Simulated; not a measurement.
An input:

```yaml
crystal:
  lattice:
    - [0.0, 1.96155, 1.96155]
    - [1.96155, 0.0, 1.96155]
    - [1.96155, 1.96155, 0.0]
  atoms:
    - { symbol: Pt, position: [0.0, 0.0, 0.0], spin: 1.0 }
hamiltonian:
  xc: blyp
  pseudopotentials:
    kind: paw
    paw:
      Pt: "pseudopotentials/Pt.paw"
basis:
  ecutwfc: 420
  fft_grid_basis: typed
kpoints:
  mp_grid: { grid: [14, 14, 14], shift: [0, 0, 0] }
magnetization:
  spin_polarized: true
scf:
  occupations: { method: fermi_dirac, width: 0.05 }
relax:
  max_steps: 60
  f_tol: 0.01
  cell: {}
```

Output

```
Engine: dft, aarch64-unknown-linux-gnu
Pseudopotentials: kind: paw
Pseudopotential: Pt, paw, valence charge 18, recommended cutoff 420 eV (normal) 
Functional definition: BLYP
  parameter beta = 0.0042
  parameter a = 0.04918
  parameter b = 0.132
  parameter c = 0.2533
  parameter d = 0.349
  exchange = b88_x(beta = beta)
  correlation = lyp_c(a = a, b = b, c = c, d = d)
Crystal: 1 atoms, lattice volume = 15.095 Å³
Basis set: ecut = 420 eV, 283 PW (Γ), exchange–correlation on 40×40×40 points (8 copies of the dense FFT grid, shifted against one another)
Bands: 14, of which v1, the nominal top of the filled ones, is band 9 counted from 1 (8 counted from 0)
Symmetry: 48 space group operations
Space group: Fm-3m (ITA 225), of the structure as read, at distance tolerance 2.5e-5 Å
Magnetic group: BNS 225.116 (UNI 1618), of the structure as read, at distance tolerance 2.5e-5 Å
k-points: 104 of 2744
Non-local potential: Pt, projectors of the file, l = 0: 3, l = 1: 2, l = 2: 2, l = 3: 1
PAW form: soft (Blöchl's): semilocal exchange-correlation on the pseudo side does not see the compensation charge
PAW frozen core: Pt, regenerated for the run's functional, and the local potential with it (the file was generated under x = pbe(κ = 0.804, μ = 0.2195149727645171), c = pbe(β = 0.06672455060314922))
PAW one-centre angular grid: Pt, 590 points (default); XC on 64 Gauss nodes
Initial density: superposition of atomic densities (chi_scale 0.1, normalization cell)
Starting moments: Σ|m| = 1 μB on 1 of 1 site
Initial wavefunctions: pseudopotential atomic-orbital guess
Functional: x = b88, c = lyp
SCF iter   1: F=—  HF=-12549.001725 eV  |F-HF|=—  |Δ(HF+E_count)|=         —  Δρ=3.99e-2 (↑3.99e-2 ↓3.35e-2)  dr2=6.07e-1  dr2_m=3.47e-2  M=0.574 μB ∫|m|=0.595 μB  β_m=0.30  ethr=3.10e-3  ⟨swp⟩=4.9  Hψ=15373  notcnv=0
Mixer restart at iter 1: flushing history
SCF iter   2: F=—  HF=-12548.944653 eV  |F-HF|=—  |Δ(HF+E_count)|=   5.71e-2  Δρ=3.01e-2 (↑3.01e-2 ↓2.38e-2)  dr2=3.11e-1  dr2_m=2.21e-2  M=0.539 μB ∫|m|=0.565 μB  β_m=0.65  ethr=3.10e-3  ⟨swp⟩=1.8  Hψ=5040  notcnv=0  defer=32
...
SCF iter   4: F=—  HF=-12549.068221 eV  |F-HF|=—  |Δ(HF+E_count)|=   9.48e-7  Δρ=4.78e-6 (↑4.70e-6 ↓4.78e-6)  dr2=2.81e-9  dr2_m=2.58e-12  M=0.000 μB ∫|m|=0.000 μB  β_m=0.80  ethr=1.87e-10  ⟨swp⟩=2.0  Hψ=3811  notcnv=0
SCF iter   5: F=—  HF=-12549.068221 eV  |F-HF|=—  |Δ(HF+E_count)|=   5.19e-8  Δρ=6.55e-7 (↑5.78e-7 ↓6.55e-7)  dr2=1.79e-10  dr2_m=4.36e-13  M=0.000 μB ∫|m|=0.000 μB  β_m=0.90  ethr=1.56e-11  ⟨swp⟩=2.0  Hψ=3980  notcnv=0
SCF iter   6: F=—  HF=-12549.068221 eV  |F-HF|=—  |Δ(HF+E_count)|=   1.16e-7  Δρ=9.44e-8 (↑7.31e-8 ↓9.44e-8)  dr2=3.25e-12  dr2_m=3.22e-14  M=0.000 μB ∫|m|=0.000 μB  β_m=0.95  ethr=1.00e-12  ⟨swp⟩=2.4  Hψ=4592  notcnv=0
SCF iter   7: F=-12549.068221 eV  HF=-12549.068221 eV  |F-HF|=0.00e0  |Δ(HF+E_count)|=  1.27e-11  Δρ=2.59e-8 (↑2.38e-8 ↓2.59e-8)  dr2=4.36e-13  dr2_m=2.21e-16  M=0.000 μB ∫|m|=0.000 μB  ethr=1.00e-12  ⟨swp⟩=3.2  Hψ=10325  notcnv=0
the starting moments were not kept: the SCF closed with an absolute magnetisation of 7.1e-8 μB, where they sum to 1 μB in size (1 site). That is at most 0.1 of that sum. Measured as dr2_m measures the in/out step, that magnetisation stands 2.6e-15 eV from none, at or under the dr2_threshold of 1.0e-11 eV: it is no larger than a step whose dr2_m would equal this threshold.
SCF 5 converged in 7 iterations: F = -12549.068221 eV  dr2 = 4.36e-13
relax step   5: F+E_penalty+E_count = -12549.06822087 eV  Δ(F+E_penalty+E_count) = -5.932e-4 eV  max|allowed force component| = 0.000e0 eV/Å  Δτ_max = 0.0000 Å  P = -0.003 GPa  Ω = 16.621 Å³  stress off target by 2.68e-3 GPa  SCF on the basis re-selected at this cell (its energy is not comparable with the rows above)  (7 SCF iters)
basis re-selected at this cell: Δ(F+E_penalty+E_count) = -5.932e-4 eV, ΔP = +0.005 GPa vs the last step (what re-selecting the basis moved, of the pressure what is left beyond the Pulay correction that the steps carried, after the strain that the cell walked since its last selection, with what the two solves' SCF thresholds leave and, on support functions, any second-order correction that the steps lacked; it is no measure of the basis error at this ecutwfc). This SCF's stress stands 2.68e-3 GPa from its target on what of the cell is left free (relax.cell.stress_tol is 5.00e-2 GPa) and its largest allowed force component is 0.00e0 eV/Å (relax.f_tol is 1.00e-2 eV/Å): within both
SCF converged after 7 iterations
Magnetization: 0.0000 μB (9.0000 up, 9.0000 down)
Absolute magnetization: 0.0000 μB (∫|ρ↑−ρ↓|, with the PAW one-centre terms)
Spin contamination: 0.0000 ħ² per cell (⟨S²⟩ above its minimum at these occupations)
Per-site moments (μB) at R_I (Å): [(6.846760341704042e-8, 1.181626208834175)]
Free energy (F): -12549.068221 eV
Harris-Foulkes:  -12549.068221 eV  (|F-HF|=0.00e0)
Internal energy: -12549.051652 eV  (E = F + TS)
E sigma→0 (E₀):  -12549.059936 eV
Entropy (-TS):   -0.016569 eV (-16.569 meV/atom)
Fermi energy:    20.993193 eV
--- Per-component energies (eV) ---
  E_band       = -162.586757
  E_kinetic    = 636.698019
  E_local      = -1591.703297  (includes V_loc(G=0)·N_el)
  E_nonlocal   = 198.537893
  E_hartree    = 588.607183
  E_xc         = -257.438826
  E_vxc        = -296.689870  (∫ρ·V_xc dr)
  E_paw        = -9483.782849  (= ΣΔE_a)
  E_vpaw       = -286.644038  (= ΣTr[D̂ρ^β])
  E_aug_tail   = 0.000199  (compensation charges beyond the density's cutoff)
  E_ewald      = -2640.109438
  E_core_change = 0.139463  (= ΣΔE_core)
  E_smearing   = -0.016569  (= −TS)
  E_closure    = 0.000000  (closes the sum)
  Σ components = -12549.068221   (vs F -12549.068221, Δ=0.00e0)
--- Forces (eV/Å), atoms counted from 1 ---
  atom   1  Pt    -0.00000000     0.00000000     0.00000000
  max |Σ_I F_I| component: 5.34e-32 eV/Å
--- Stress (GPa, compression-positive) ---
       -0.002682      -0.000000      -0.000000
       -0.000000      -0.002682       0.000000
       -0.000000      -0.000000      -0.002682
  P = ⅓ Tr σ = -0.0027 GPa (-0.027 kbar)
--- Relaxed structure (4 steps of the walk, 4 accepted, 1 SCFs on fresh bases) ---
  F+E_penalty+E_count = -12549.06822087 eV   max|allowed force component| = 0.000e0 eV/Å   (the final SCF, on the basis selected at the relaxed cell)
  cell:  # Å, volume = 16.6209 Å³
    - [-3.6463755042142385e-34, 2.025541588107628, 2.025541588107628]
    - [2.025541588107628, -5.477525042189427e-34, 2.025541588107628]
    - [2.025541588107628, 2.025541588107628, -2.499916903639399e-34]
  atoms:
    - { symbol: Pt, position: [0.0, 0.0, 0.0] }
```

Timing: a run of the BLYP relaxation behind this took 5.4 s of wall time on 4 threads (processor not recorded). The program was a development build.
